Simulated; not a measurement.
Crystal: TiPd.

```
CELL_PARAMETERS angstrom
2.78078 0.00000 0.00000
0.00000 4.55759 0.00000
-0.25839 0.00000 4.88431
ATOMIC_POSITIONS crystal
Pd 0.51180 0.25000 0.18446
Pd 0.48820 0.75000 0.81554
Ti 0.95479 0.25000 0.70033
Ti 0.04521 0.75000 0.29967
```

The cell comes from a database or a generator and needn't be the stable form of this composition.

Base run:

| Item | Value |
| --- | --- |
| Program | unnamed code |
| Functional | LDA |
| Potentials or basis | all-electron LAPW, scalar-relativistic |
| Cutoff | 245 eV |
| Density cutoff | 979 eV |
| Basis error allowed | 0.002 eV/atom |
| k mesh | 10 × 6 × 6 |
| Occupations | fermi-dirac, width 0.05 eV |
| Spin | no spin polarisation |

Its results: pressure -9.0 GPa; largest force 0.051 eV/Å.

**Question.** The run is repeated on the same cell with these changes: functional from LDA to r2SCAN. What comes out?

**Answer.** Pressure -0.4 GPa; largest force 0.041 eV/Å.

Not every run made on this cell is shown here.

Wall-clock times with 4 atoms in the input: LDA band structure, 55 s; r2SCAN band structure, 61 s. They ran on 2 threads of Arm Neoverse V2. This isn't a like-for-like benchmark. The hosts were shared, so the times are rough. The program was a development build.
